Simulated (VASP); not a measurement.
Set up this calculation in VASP 6.6.1, as the native input.

```
Task                   : relaxation of cell and atoms
Functional             : PBEsol
Dispersion             : D3(BJ)
Potentials or basis    : VASP PAW PBE potentials, release 54 (Ga_d, Sc_sv)
Cutoff                 : 600 eV
k mesh                 : 7 × 7 × 7
Occupations            : methfessel-paxton, width 0.1 eV
Spin                   : no spin polarisation
Further INCAR settings : ALGO = Normal; EDIFF = 1e-06; IBRION = 2; EDIFFG = -0.005; NSW = 60; ISIF = 3
```

The structure of ScGa3 lies in ScGa3.cif:

```cif
data_ScGa3
_cell_length_a 4.09500000
_cell_length_b 4.09500000
_cell_length_c 4.09500000
_cell_angle_alpha 90.00000000
_cell_angle_beta 90.00000000
_cell_angle_gamma 90.00000000
_space_group_name_H-M_alt 'Pm-3m'
_space_group_name_Hall '-P 4 2 3'
_space_group_IT_number 221
loop_
_space_group_symop_operation_xyz
'x,y,z'
'-x,-y,-z'
'-y,x,z'
'y,-x,-z'
'-x,-y,z'
'x,y,-z'
'y,-x,z'
'-y,x,-z'
'x,-y,-z'
'-x,y,z'
'-y,-x,-z'
'y,x,z'
'-x,y,-z'
'x,-y,z'
'y,x,-z'
'-y,-x,z'
'z,x,y'
'-z,-x,-y'
'z,-y,x'
'-z,y,-x'
'z,-x,-y'
'-z,x,y'
'z,y,-x'
'-z,-y,x'
'-z,x,-y'
'z,-x,y'
'-z,-y,-x'
'z,y,x'
'-z,-x,y'
'z,x,-y'
'-z,y,x'
'z,-y,-x'
'y,z,x'
'-y,-z,-x'
'x,z,-y'
'-x,-z,y'
'-y,z,-x'
'y,-z,x'
'-x,z,y'
'x,-z,-y'
'-y,-z,x'
'y,z,-x'
'-x,-z,-y'
'x,z,y'
'y,-z,-x'
'-y,z,x'
'x,-z,y'
'-x,z,-y'
loop_
_atom_site_label
_atom_site_type_symbol
_atom_site_symmetry_multiplicity
_atom_site_Wyckoff_symbol
_atom_site_fract_x
_atom_site_fract_y
_atom_site_fract_z
_atom_site_occupancy
Ga1 Ga 3 c 0.5000000000 0.5000000000 0.0000000000 1
Sc1 Sc 1 a 0.0000000000 0.0000000000 0.0000000000 1
```

The structure of ScGa3 lies in POSCAR:

```
Ga Sc
 1.0000000000000000
     4.0949999999999998    0.0000000000000000    0.0000000000000000
     0.0000000000000000    4.0949999999999998    0.0000000000000000
     0.0000000000000000    0.0000000000000000    4.0949999999999998
 Ga  Sc 
   3   1
Cartesian
  2.0474999999999999  2.0474999999999999  0.0000000000000000
  0.0000000000000000  2.0474999999999999  2.0474999999999999
  2.0474999999999999  0.0000000000000000  2.0474999999999999
  0.0000000000000000  0.0000000000000000  0.0000000000000000
```

The input as run:

INCAR

```
SYSTEM = ScGa3
PREC = Accurate
ENCUT = 600
EDIFF = 1E-6
ISMEAR = 1
SIGMA = 0.1
LREAL = .FALSE.
LASPH = .TRUE.
NELM = 80
ALGO = Normal
ISIF = 3
LWAVE = .FALSE.
LCHARG = .FALSE.
GGA = PS
IVDW = 12
IBRION = 2
NSW = 60
EDIFFG = -0.005
```

KPOINTS

```
regular mesh
0
G
  7 7 7
  0 0 0
```

Potentials or basis: VASP PAW PBE potentials, release 54 (Ga_d, Sc_sv).

Run with:

```sh
$ ase convert -i cif -o vasp ScGa3.cif POSCAR
$ cat potpaw_PBE.54/Ga_d/POTCAR potpaw_PBE.54/Sc_sv/POTCAR > POTCAR
$ mpirun -np 1 vasp_std > vasp.out
```

It gave:

```yaml
Relaxed_volume: 15.80 Å³/atom
Relaxed_cell: a = 3.984 Å, b = 3.984 Å, c = 3.984 Å, α = 90.00°, β = 90.00°, γ = 90.00°
Space_group_after_relaxing_to_0.05_Å: Pm-3m (No. 221)
Energy_gained_by_relaxing: 29.9 meV/atom
Ionic_steps: 6
Pressure_after_relaxing: 0.0 GPa
Band_gap_on_the_k_mesh: none (metal or under the smearing width)
Dispersion_energy_per_atom: -0.418 eV
```

Caveat: the PAW data sets were made with another functional, which shifts forces and pressure a little; pairwise dispersion overbinds metals, which lowers pressure and volume.

Run time: 3.3 min on 1 thread of Intel(R) Xeon(R) Platinum 8488C (Sapphire Rapids) (shared host), peak memory 0.24 GiB.
